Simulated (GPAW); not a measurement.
# SiC (Moissanite) (P6_3mc) in GPAW: further runs, part 3 of 3

GPAW 26.7.0. The steps go on from the part before.

### Step 5. Single point, PBE

The input, run.py:

```python
from ase.dft.bandgap import bandgap
from ase.io import read, write
from ase.units import GPa
from gpaw import GPAW, PW

atoms = read('SiC.cif')

calc = GPAW(mode=PW(700),
            xc='PBE',
            kpts={'size': (7, 7, 4), 'gamma': True},
            occupations={'name': 'fermi-dirac', 'width': 0.05},
            nbands=18,
            convergence={'density': 1e-05, 'energy': 1e-05},
            maxiter=100,
            txt='gpaw.txt')
atoms.calc = calc
energy = atoms.get_potential_energy()
forces = atoms.get_forces()
stress = atoms.get_stress()
calc.write('gs.gpw')
write('result.traj', atoms)
print(f'Energy: {energy:.6f} eV')
print('Forces (eV/A):')
print(forces.round(4))
print('Stress (GPa):', (stress / GPa).round(3))
print('Fermi level:', round(calc.get_fermi_level(), 4), 'eV')
print(f'Gap: {bandgap(calc)[0]:.4f} eV, direct: {bandgap(calc, direct=True)[0]:.4f} eV')
```

The input, SiC.cif:

```cif
data_SiC
_cell_length_a 3.07600000
_cell_length_b 3.07600000
_cell_length_c 5.04800000
_cell_angle_alpha 90.00000000
_cell_angle_beta 90.00000000
_cell_angle_gamma 120.00000000
_space_group_name_H-M_alt 'P1'
_space_group_name_Hall 'P 1'
_space_group_IT_number 1
loop_
_space_group_symop_operation_xyz
'x,y,z'
loop_
_atom_site_label
_atom_site_type_symbol
_atom_site_symmetry_multiplicity
_atom_site_Wyckoff_symbol
_atom_site_fract_x
_atom_site_fract_y
_atom_site_fract_z
_atom_site_occupancy
Si1 Si 1 a 0.6666666667 0.3333333333 0.5000000000 1
Si2 Si 1 a 0.3333333333 0.6666666667 0.0000000000 1
C1 C 1 a 0.6666666667 0.3333333333 0.8850000000 1
C2 C 1 a 0.3333333333 0.6666666667 0.3850000000 1
```

Command:

```console
OMP_NUM_THREADS=1 python run.py
```

Run time: 14 s. Hardware: 1 thread of Arm Neoverse V1, shared host; peak memory 0.16 GiB.

It converged, with:

```
Free energy            : -29.8961 eV
Pressure               : 5.0 GPa
Largest force          : 0.767 eV/Å
Band gap on the k mesh : 2.63 eV, indirect (least direct gap 4.13 eV)
```

Forces in eV/Å, atoms in the order of the input:
```
Si   0.000  0.000  0.767
Si   0.000  0.000  0.767
C    0.000  0.000 -0.767
C    0.000  0.000 -0.767
```

Stress tensor (GPa, compression positive):
```
6.77 0.00 0.00
0.00 6.77 0.00
0.00 0.00 1.60
```

Levels at points of the mesh, in eV from the valence-band top:
```
           k point  band 4  band 5  band 6  band 7  band 8  band 9  band 10  band 11  band 12  band 13
(0.00, 0.00, 0.00)   -1.56   -1.56   -0.28   -0.28    0.00    4.62     6.04     6.49     6.49     7.55
(0.00, 0.00, 0.50)   -4.46   -0.97   -0.97   -0.97   -0.97    5.71     5.71     7.16     7.16     7.16
```

Caveat: the cutoff is short for stress and forces, so pressures can be off by a GPa or more; an odd mesh through Γ misses points on the zone boundary, where band edges often lie.

### Step 6. Single point, PBE

Changes to run.py since step 5:

```diff
@@ -7,3 +7,3 @@
 
-calc = GPAW(mode=PW(700),
+calc = GPAW(mode=PW(1200),
             xc='PBE',
```

The input, SiC.cif:

```cif
data_SiC
_cell_length_a 3.07600000
_cell_length_b 3.07600000
_cell_length_c 5.04800000
_cell_angle_alpha 90.00000000
_cell_angle_beta 90.00000000
_cell_angle_gamma 120.00000000
_space_group_name_H-M_alt 'P6_3mc'
_space_group_name_Hall 'P 6c -2c'
_space_group_IT_number 186
loop_
_space_group_symop_operation_xyz
'x,y,z'
'x-y,x,z+1/2'
'-y,x-y,z'
'-x,-y,z+1/2'
'-x+y,-x,z'
'y,-x+y,z+1/2'
'y,x,z+1/2'
'x,x-y,z'
'x-y,-y,z+1/2'
'-y,-x,z'
'-x,-x+y,z+1/2'
'-x+y,y,z'
loop_
_atom_site_label
_atom_site_type_symbol
_atom_site_symmetry_multiplicity
_atom_site_Wyckoff_symbol
_atom_site_fract_x
_atom_site_fract_y
_atom_site_fract_z
_atom_site_occupancy
Si1 Si 2 b 0.6666666667 0.3333333333 0.5000000000 1
C1 C 2 b 0.6666666667 0.3333333333 0.8850000000 1
```

Potentials or basis: GPAW PAW data sets (gpaw-data 1.2.1), pw.

Command:

```console
OMP_NUM_THREADS=1 python run.py
```

gpaw.txt:

```text
__  _  _
 | _ |_)|_||  |
 |__||  | ||/\| - 26.7.0

Input parameters:
  mode=PW(ecut=1200.0),
  convergence={'density': 1e-05, 'energy': 1e-05},
  kpts=MonkhorstPack(size=(7, 7, 4), gamma=True),
  maxiter=100,
  nbands=18,
  occupations=Occupations(name='fermi-dirac', width=0.05),
  xc=XC(name='PBE')

Diagonalizing LCAO Hamiltonian
Converting LCAO to pw mode

           C

           Si
        C

        Si

Atoms  # Å, Bohr magnetons
|   | symbol |        x |        y |        z |    initial magnetic moments |
|---|--------|----------|----------|----------|-----------------------------|
| 0 |     Si | 1.538000 | 0.887965 | 2.524000 | ( 0.0000,  0.0000,  0.0000) |
| 1 |     Si | 0.000000 | 1.775929 | 0.000000 | ( 0.0000,  0.0000,  0.0000) |
| 2 |      C | 1.538000 | 0.887965 | 4.467480 | ( 0.0000,  0.0000,  0.0000) |
| 3 |      C | 0.000000 | 1.775929 | 1.943480 | ( 0.0000,  0.0000,  0.0000) |

Unit cell  # Å
| periodic |         x |        y |        z |  lengths |     angles |
|----------|-----------|----------|----------|----------|------------|
|      yes |  3.076000 | 0.000000 | 0.000000 | 3.076000 |  90.000000 |
|      yes | -1.538000 | 2.663894 | 0.000000 | 3.076000 |  90.000000 |
|      yes |  0.000000 | 0.000000 | 5.048000 | 5.048000 | 120.000000 |

Number of symmetries: 6
Symmetry operations  # r_c * U_cc + t_c -> r_c
|   | kind |            matrix            |
|---|------|------------------------------|
| 0 |  σ   |  1, 1, 0,  0,-1, 0,  0, 0, 1 |
| 1 |  E   |  1, 0, 0,  0, 1, 0,  0, 0, 1 |
| 2 |  C3  |  0, 1, 0, -1,-1, 0,  0, 0, 1 |
[... 135 lines left out ...]
|iter     | |      energy | eigst |  dens |
|---------|-|-------------|-------|-------|
|iter:   1| |  -33.209576 | -0.10 |       |
|iter:   2| |  -32.452987 | -2.12 | -0.56 |
|iter:   3| |  -29.913993 | -0.64 | -0.61 |
|iter:   4| |  -29.924439 | -2.74 | -1.31 |
|iter:   5| |  -29.930868 | -3.33 | -1.69 |
|iter:   6| |  -29.931003 | -5.17 | -2.68 |
|iter:   7| |  -29.931012c| -6.43 | -3.29 |
|iter:   8| |  -29.931013c| -8.00c| -4.13 |
|iter:   9| |  -29.931013c| -7.93c| -4.72 |
|iter:  10| |  -29.931013c| -8.66c| -5.28c|

Converged in 10 steps
Energy contributions relative to reference atoms: (reference = -17827.944731)

Energy contributions:
  Kinetic:          32.538874
  Coulomb:         -27.279532
  Zero:             -0.036185
  External:          0.000000
  Xc:              -35.154169
  Entropy:          -0.000000
  Spinorbit:         0.000000
  ----------------------------
  Free energy:     -29.931013
  Extrapolated:    -29.931013

dipole moment: (0.000000, -0.000003, -8.957247)  # |e|*Ang

Fermi level: 10.076
Eigenvalues  # (at kpt = [0.000, 0.000, 0.000])
| band index |      eig [eV] | occ [0-2] |
|------------|---------------|-----------|
|          0 |        -7.184 |     2.000 |
|          1 |        -3.679 |     2.000 |
|          2 |        -0.152 |     2.000 |
|          3 |         6.992 |     2.000 |
|          4 |         6.992 |     2.000 |
|          5 |         8.277 |     2.000 |
[... 8 lines left out ...]
|         14 |        17.245 |     0.000 |
|         15 |        19.917 |     0.000 |
|        ... |               |           |
|         17 |        19.927 |     0.000 |

Gap: 2.626 eV
Transition (v -> c):
  (s=0, k=0, n=7, [0.00, 0.00, 0.00]) -> (s=0, k=22, n=8, [0.43, 0.29, 0.00])
Direct/indirect transitions are different
Direct gap: 4.129 eV
Transition at: (s=0, k=19, n=7, [0.43, 0.00, 0.00])

Forces  # eV/Ang
|        x |        y |        z |
|----------|----------|----------|
|  0.00000 |  0.00000 |  0.76623 |  # Si   0
|  0.00000 |  0.00000 |  0.76628 |  # Si   1
|  0.00000 |  0.00000 | -0.76623 |  # C    2
| -0.00000 | -0.00000 | -0.76625 |  # C    3

Stress tensor  # eV/Ang^3
|         x |         y |         z |
|-----------|-----------|-----------|
| -0.042806 |  0.000000 |  0.000000 |
|  0.000000 | -0.042806 |  0.000000 |
|  0.000000 |  0.000000 | -0.010622 |

# Writing to gs.gpw (mode='')
```

Run time: 32 s. Hardware: 1 thread of Arm Neoverse V1, shared host; peak memory 0.22 GiB.

What came out:

| Quantity | Value |
| --- | --- |
| Free energy | -29.9310 eV |
| Pressure | 5.1 GPa |
| Largest force | 0.766 eV/Å |
| Band gap on the k mesh | 2.63 eV, indirect (least direct gap 4.13 eV) |

Forces on the atoms (eV/Å):
```
Si   0.000  0.000  0.766
Si   0.000  0.000  0.766
C    0.000  0.000 -0.766
C    0.000  0.000 -0.766
```

Levels at points of the mesh, in eV from the valence-band top:
```csv
k point,band 4,band 5,band 6,band 7,band 8,band 9,band 10,band 11,band 12,band 13
"(0.00, 0.00, 0.00)",-1.56,-1.56,-0.28,-0.28,0.00,4.62,6.04,6.49,6.49,7.55
"(0.00, 0.00, 0.50)",-4.46,-0.97,-0.97,-0.97,-0.97,5.71,5.71,7.16,7.16,7.16
```

Caveat: an odd mesh through Γ misses points on the zone boundary, where band edges often lie.

### Step 7. Summary

| task | level | potentials or basis | cell | cutoff (eV) | eigensolver | maxiter | optimizer | fmax | max steps | other keys | gap on the mesh (eV) | pressure (GPa) | largest force (eV/Å) |
| --- | --- | --- | --- | --- | --- | --- | --- | --- | --- | --- | --- | --- | --- |
| relaxation of cell and atoms | OLYP+D4 | PAW data sets generated in the run's folder for this functional, pw | relaxed to 5 GPa | 800 | davidson | 150 | BFGS | 0.01 eV/Å | 40 | - | 2.59 | 5.0 | 0.01 |
| relaxation of cell and atoms | r2SCAN | GPAW PAW data sets (gpaw-data 1.2.1), pw | relaxed | 800 | - | 150 | BFGS | 0.02 eV/Å | 60 | - | 3.01 | 0.0 | 0.02 |
| single point | PBE | GPAW PAW data sets (gpaw-data 1.2.1), pw | as given | 700 | - | 100 | - | - | - | several, not listed | 2.63 | 5.0 | 0.77 |
| single point | PBE | GPAW PAW data sets (gpaw-data 1.2.1), pw | as given | 1200 | - | 100 | - | - | - | several, not listed | 2.63 | 5.1 | 0.77 |

Alike in all rows: no spin polarisation; k mesh 7 × 7 × 4; smearing fermi-dirac 0.05 eV.

Caveats: an odd mesh through Γ misses points on the zone boundary, where band edges often lie; the real-space grid changes only in steps as the cell moves (some runs); the PAW data sets were made with another functional, which shifts forces and pressure a little (some runs); the cutoff is short for stress and forces, so pressures can be off by a GPa or more (some runs).

Total energies depend on the potentials used, so only differences within one code and one set of settings carry meaning.
